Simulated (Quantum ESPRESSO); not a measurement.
## SbPb under changes of volume

One of the cells (31.592 Å³/atom); the others are scaled copies at fixed shape and fractional positions:

```
Pb Sb
1.0
     0.00000    3.16124    3.16124
     3.16124    0.00000    3.16124
     3.16124    3.16124    0.00000
Pb Sb
1 1
Direct
  0.00000 0.00000 0.00000
  0.50000 0.50000 0.50000
```

The cell comes from a database or a generator and needn't be the stable form of this composition.

| Item | Value |
| --- | --- |
| Program | Quantum ESPRESSO 7.5 |
| Functional | PBE |
| Potentials or basis | SSSP 1.3 efficiency PBE |
| Cutoff | 748 eV |
| Density cutoff | 5987 eV |
| k mesh | 7 × 7 × 7 |
| Occupations | fermi-dirac, width 0.05 eV |
| Spin | no spin polarisation |

```csv
volume (Å³/atom),energy over the lowest point (meV/atom),pressure (GPa)
29.696,39.55,4.8
30.328,22.82,3.5
30.960,11.01,2.4
31.592,3.58,1.3
32.224,?,?
32.855,0.00,-0.4
33.487,3.05,-1.2
```

**Question.** What does the run at 32.224 Å³/atom give?

**Answer.** Energy over the lowest point 0.06 meV/atom; pressure 0.4 GPa.

Worked out: A Birch-Murnaghan fit of order 3 (a polynomial in V^(-2/3)) to the other rows has its minimum at 32.55 Å³/atom with B0 = V·E''(V) = 43 GPa and B' = 4.9. It gives 0.05 meV/atom at 32.224 Å³/atom, against the run's 0.06, and -dE/dV = 0.4 GPa, against 0.4.

Energies are extrapolated to zero smearing.

Cost: 7 timed runs behind this (PBE single point; inputs of 2 atoms) took 46 to 70 s of wall time each (median 47 s), on one thread of Arm Neoverse V1. Launch command: `OMP_NUM_THREADS=1 pw.x -in pw.in > pw.out`. The hosts were shared with other jobs.
